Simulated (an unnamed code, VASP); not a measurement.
# AlH3 in VASP and in the unnamed code

The input INCAR:

```
SYSTEM = AlH3
ALGO = Fast
EDIFF = 1E-8
ENCUT = 520
GGA = PE
ISIF = 2
ISMEAR = -1
LASPH = .True.
LCHARG = .False.
LEFG = .True.
LREAL = Auto
LWAVE = .False.
NBANDS = 36
NELM = 100
PREC = Accurate
SIGMA = 0.02
```

The input KPOINTS:

```
k-points
0
Gamma
  5 4 5
  0 0 0
```

Contents of POSCAR:

```
AlH3
1.0
    5.3806200000      0.0000000000      0.0000000000
    0.0000000000      7.3555300000      0.0000000000
    0.0000000000      0.0000000000      5.7750900000
Al H
6 18
Direct
    0.0000000000      0.0000000000      0.5000000000
    0.5000000000      0.5000000000      0.0000000000
    0.7874200000      0.0848600000      0.0000000000
    0.2125800000      0.9151400000      0.0000000000
    0.2874200000      0.4151400000      0.5000000000
    0.7125800000      0.5848600000      0.5000000000
    0.0000000000      0.5000000000      0.5000000000
    0.5000000000      0.0000000000      0.0000000000
    0.7622000000      0.0777000000      0.3088000000
    0.2378000000      0.9223000000      0.3088000000
    0.2622000000      0.4223000000      0.1912000000
    0.7378000000      0.5777000000      0.1912000000
    0.2378000000      0.9223000000      0.6912000000
    0.7622000000      0.0777000000      0.6912000000
    0.7378000000      0.5777000000      0.8088000000
    0.2622000000      0.4223000000      0.8088000000
    0.0936000000      0.1302000000      0.0000000000
    0.9064000000      0.8698000000      0.0000000000
    0.5936000000      0.3698000000      0.5000000000
    0.4064000000      0.6302000000      0.5000000000
    0.6250000000      0.2775000000      0.0000000000
    0.3750000000      0.7225000000      0.0000000000
    0.1250000000      0.2225000000      0.5000000000
    0.8750000000      0.7775000000      0.5000000000
```

Input for the unnamed code:

```yaml
crystal:
  lattice:
    - [5.38062, 0.0, 0.0]
    - [0.0, 7.35553, 0.0]
    - [0.0, 0.0, 5.77509]
  atoms:
    - { symbol: Al, position: [0.0, 0.0, 0.5] }
    - { symbol: Al, position: [0.5, 0.5, 0.0] }
    - { symbol: Al, position: [0.78742, 0.08486, 0.0] }
    - { symbol: Al, position: [0.21258, 0.91514, 0.0] }
    - { symbol: Al, position: [0.28742, 0.41514, 0.5] }
    - { symbol: Al, position: [0.71258, 0.58486, 0.5] }
    - { symbol: H, position: [0.0, 0.5, 0.5] }
    - { symbol: H, position: [0.5, 0.0, 0.0] }
    - { symbol: H, position: [0.7622, 0.0777, 0.3088] }
    - { symbol: H, position: [0.2378, 0.9223, 0.3088] }
    - { symbol: H, position: [0.2622, 0.4223, 0.1912] }
    - { symbol: H, position: [0.7378, 0.5777, 0.1912] }
    - { symbol: H, position: [0.2378, 0.9223, 0.6912] }
    - { symbol: H, position: [0.7622, 0.0777, 0.6912] }
    - { symbol: H, position: [0.7378, 0.5777, 0.8088] }
    - { symbol: H, position: [0.2622, 0.4223, 0.8088] }
    - { symbol: H, position: [0.0936, 0.1302, 0.0] }
    - { symbol: H, position: [0.9064, 0.8698, 0.0] }
    - { symbol: H, position: [0.5936, 0.3698, 0.5] }
    - { symbol: H, position: [0.4064, 0.6302, 0.5] }
    - { symbol: H, position: [0.625, 0.2775, 0.0] }
    - { symbol: H, position: [0.375, 0.7225, 0.0] }
    - { symbol: H, position: [0.125, 0.2225, 0.5] }
    - { symbol: H, position: [0.875, 0.7775, 0.5] }
kpoints:
  mp_grid: { grid: [5, 4, 5] }
scf:
  occupations: { method: fermi_dirac, width: 0.02 }
hamiltonian:
  xc: pbe
  pseudopotentials: { kind: paw }
output:
  forces: true
  stress: true
  populations: true
  efg:
    quadrupole_moments_barn: { Al: 0.1466, H: 0.00285783 }
    contact_densities: true
```

Alike in both runs: task electric field gradients; functional PBE; k mesh 5 × 4 × 5; occupations fermi-dirac, width 0.02 eV; no spin polarisation.

```csv
,VASP,unnamed code
version,VASP 6.6.1,unnamed code
potentials or method,"VASP PAW PBE potentials, release 64 (Al, H)","plane-wave PAW, scalar-relativistic"
plane-wave cutoff (eV),520,420
valence electrons in the cell,36,36
```

VASP gave:

| Item | Value |
| --- | --- |
| gap on the k mesh at the Fermi level (eV) | 3.16 |
| pressure (GPa) | 0.0 |
| largest component of the traceless stress (GPa) | 3.99 |
| rms of the force components (eV/Å) | 0.361 |
| Vzz of the field gradient on the site that differs most (V/Å²) | -17.7 |

Problem. Estimate the unnamed code's values.

Solution. gap on the k mesh at the Fermi level (eV): 3.18; pressure (GPa): 0.2; largest component of the traceless stress (GPa): 3.97; rms of the force components (eV/Å): 0.362; Vzz of the field gradient on the site that differs most (V/Å²): -16.7.

Atom by atom the forces differ by 0.002 eV/Å (rms over components). The functional is the same, so the differences come from potentials, cutoffs and numerics.

Caveats: an odd mesh through Γ misses points on the zone boundary, where band edges often lie. A hybrid or GW would open this gap; PBE tends to underestimate it.

Time and hardware:

- unnamed code: 15 s of wall time on 1 thread of an Intel Xeon 6975P-C (Granite Rapids), started by `dft run input.yaml --threads 1 --pin off --max-ram 2560MiB --backend cpu --events-out ev --progress --plain --runs-dir out`.

Each run was timed once on a shared host, so it is rough. A time includes anything else that the run computed. The unnamed code was a development build. These times show the scale of the cost.
